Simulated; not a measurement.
**Band alignment of van der Waals layers**

Plane-wave DFT, PBE (D3 dispersion in the geometry where needed), scalar-relativistic PAW potentials, cutoff 420 eV, no spin-orbit coupling; no spin polarisation. Each layer was relaxed alone in vacuum; layers built from a prototype may never have been made or may have a lower form. Levels count down from the vacuum level.

| layer | valence top (eV) | conduction bottom (eV) |
| --- | --- | --- |
| SnS₂ (P-3m1 as a slab) | 6.77 | 5.19 |
| P (Pmna as a slab) | 4.92 | 4.19 |
| ZrS₂ (P-3m1 as a slab) | 6.40 | 5.30 |
| HfS₂ (P-3m1 as a slab, built from a prototype) | 6.34 | 5.13 |

Task: Line the vacuum levels up. What type is each pair, where do electrons and holes collect, and what gap is left across the pair?

Result:
```csv
pair,type,electrons,holes,highest valence top to lowest conduction bottom (eV)
SnS₂ / P,III (broken),SnS₂,P,-0.27
SnS₂ / ZrS₂,I (straddling),ZrS₂,ZrS₂,1.10
SnS₂ / HfS₂,"II (staggered), close call",SnS₂,HfS₂,1.15
P / ZrS₂,III (broken),ZrS₂,P,-0.38
P / HfS₂,III (broken),HfS₂,P,-0.21
ZrS₂ / HfS₂,"II (staggered), close call",ZrS₂,HfS₂,1.04
```

Electrons fall to the conduction band that lies deepest under vacuum, holes rise to the shallowest valence band. Type II parts the carriers (detectors, tunnel transistors once the gap left is small), type I gathers them (emitters), and in type III charge moves over until a dipole builds up, so the rule fails there. It holds best for weak coupling; no stack was computed, and quasiparticle corrections widen the gap of a free layer by about 1 eV or more. That can turn type III into II. A close call has an offset or a gap across the pair under 0.1 eV in size, or puts a carrier in the layer whose edges move out most (as a rule the one with the wider gap) by a margin that the corrections can undo; such pairs can change type.

Spin-orbit coupling, left out, can lift the valence top by a tenth of an eV or more in selenides, tellurides and layers of other heavy elements.

Cost: about 4.9 core-minutes for the runs cited, on Intel Xeon 6975P-C (Granite Rapids), Intel Xeon Processor @ 2.70GHz, AMD EPYC 7R43 (Zen 3) (shared hosts).